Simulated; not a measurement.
# Ca3SbN (Pm-3m)

The calculation used DFT PBE, scalar-relativistic, plane waves, PAW.

Plane waves to 420 eV, a k mesh through Γ of 6×6×6 on the computed 5-atom cell and Gaussian smearing (0.10 eV); no spin polarisation.

The structure is relaxed at this level of theory with its symmetry kept. Whether it is the stable form of this composition wasn't checked.

```
Ca Sb N
1.0
     5.74696    0.00000    0.00000
     0.00000    5.74696    0.00000
     0.00000    0.00000    5.74696
Ca Sb N
3 1 1
Direct
  0.00000 0.50000 0.50000
  0.50000 0.00000 0.50000
  0.50000 0.50000 0.00000
  0.50000 0.50000 0.50000
  0.00000 0.00000 0.00000
```

| Item | Value |
| --- | --- |
| Space group | Pm-3m (No. 221) |
| Volume per atom | 256.2 bohr³ |
| Formation energy from the elements' standard states (uncorrected) | +0.591 eV/atom |
| Kohn–Sham band gap | none (metal) |
| Density of states at the Fermi level | 0.02 states/eV per cell (so small that it hangs on the mesh: a semimetal, or crossings between mesh points) |
| Löwdin character within 0.5 eV of the Fermi level | N 2p 68 %, Ca 4s 9 %, unprojected 20 % |
| Bader charges (e) | Ca (3 in the cell) 1.29, Sb (1 in the cell) -2.30, N (1 in the cell) -1.58 |

Spin-orbit coupling is left out, which matters for the bands of heavy elements.

Timing: 4 timed runs behind this took 4 to 70 s of wall time each, on one thread (processor not recorded). Among them: PBE single point, 70 s. Launch command of the longest: `dft run input.yaml --threads 1 --pin off --max-ram 2560MiB --backend cpu --events-out ev --progress --plain --runs-dir out`. The program was a development build.
